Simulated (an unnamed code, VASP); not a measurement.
**Ta2N: VASP and the unnamed code over several settings**

```
Ta N
1.0
     3.17391    0.00000    0.00000
    -1.58696    2.74869    0.00000
     0.00000    0.00000    4.96535
Ta N
2 1
Cartesian
  0.0000 1.8325 1.2647
  1.5870 0.9162 3.7006
  0.0000 0.0000 0.0000
```

The cell comes from a database or a generator and needn't be the stable form of this composition.

Single points on this cell with VASP 6.6.1 and the unnamed code. Each row is one pair of runs. Alike in all rows: spin: off; k mesh: 10 × 10 × 6; smearing: fermi-dirac, width 0.05 eV.

| level | VASP's potentials, cutoff | unnamed code's potentials, cutoff | gap on the k mesh at the Fermi level (eV), VASP | gap on the k mesh at the Fermi level (eV), the unnamed code | pressure (GPa), VASP | pressure (GPa), the unnamed code | largest component of the traceless stress (GPa), VASP | largest component of the traceless stress (GPa), the unnamed code |
| --- | --- | --- | --- | --- | --- | --- | --- | --- |
| r2SCAN | VASP PAW PBE potentials, release 64 (Ta_pv, N), 520 eV | unnamed-code PAW, 500 eV | none | none | -18.6 | -19.5 | 1.39 | 1.53 |
| LDA | VASP PAW LDA potentials, release 64 (Ta_pv, N), 520 eV | unnamed-code PAW, 420 eV | none | ? | -26.3 | ? | 0.15 | ? |
| PBEsol | VASP PAW PBE potentials, release 64 (Ta_pv, N), 520 eV | unnamed-code PAW, 420 eV | none | none | -22.2 | -22.5 | 0.17 | 0.23 |

Problem. Fill in what the unnamed code gave in row 2.

Solution. gap on the k mesh at the Fermi level (eV): none; pressure (GPa): -27.3; largest component of the traceless stress (GPa): 0.09.

A gap of «none» marks a metal or a gap that the smearing closes.

Caveats: so large a pressure means that the cell lies far from this level's equilibrium, or that cutoff or potentials fall short (VASP); the potentials were made for another functional, which shifts forces and pressure (VASP); the PAW data sets come from PBE, with cores solved anew for the run's functional, which leaves a small shift of forces and pressure (unnamed code); the pressure holds a Pulay correction of +0.3 GPa for the finite cutoff (unnamed code).

Wall times: LDA single point in the unnamed code, 2.7 s on one thread; PBEsol single point in the unnamed code, 2.8 s on one thread; r2SCAN single point in the unnamed code, 6.4 s on one thread. They ran on various Intel Xeon processors. The hosts were shared with other jobs. The unnamed code was a development build.
